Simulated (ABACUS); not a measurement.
SiRu under changes of volume

One of the cells (12.399 Å³/atom); the others are scaled copies at fixed shape and fractional positions:

```xyz
2
Lattice="2.9161 0.0000 0.0000 0.0000 2.9161 0.0000 0.0000 0.0000 2.9161" Properties=species:S:1:pos:R:3 pbc="T T T"
Ru    0.0000    0.0000    0.0000
Si    1.4581    1.4581    1.4581
```

The cell comes from a database or a generator and needn't be the stable form of this composition.

```yaml
Program: ABACUS 3.10.1
Functional: PBE
Potentials_or_basis: PseudoDojo NC SR 0.4.1 PBE standard
Cutoff: 1361 eV
Density_cutoff: 5442 eV
Basis: DZP LCAO (the cutoffs set its grid)
k_mesh: 9 × 9 × 9
Occupations: fermi-dirac, width 0.05 eV
Spin: no spin polarisation
```

```csv
volume (Å³/atom),energy over the lowest point (meV/atom),pressure (GPa)
11.655,?,?
11.903,50.56,20.3
12.151,24.27,13.7
12.399,7.74,7.7
12.647,0.00,2.4
12.895,0.17,-2.5
13.143,7.51,-6.8
```

Problem. What does the run at 11.655 Å³/atom give?

Solution. Energy over the lowest point 87.63 meV/atom; pressure 27.7 GPa.

Worked out: A Birch-Murnaghan fit of order 3 (a polynomial in V^(-2/3)) to the other rows has its minimum at 12.76 Å³/atom with B0 = V·E''(V) = 251 GPa and B' = 4.3. It gives 87.67 meV/atom at 11.655 Å³/atom, against the run's 87.63, and -dE/dV = 27.7 GPa, against 27.7.

Energies are extrapolated to zero smearing.

Caveats: the atomic orbitals were generated for these runs and aren't a published set; the basis of atomic orbitals isn't converged, which shifts pressures, moduli and gaps.

Timing: 7 timed runs behind this (PBE equation of state; inputs of 2 atoms) needed 3.8 to 4.4 s of wall time each (median 4.2 s), on 4 MPI ranks of AMD EPYC 7B13 (Zen 3). Launch command: `OMP_NUM_THREADS=1 mpirun -np 4 abacus > log`. The hosts were shared with other jobs.
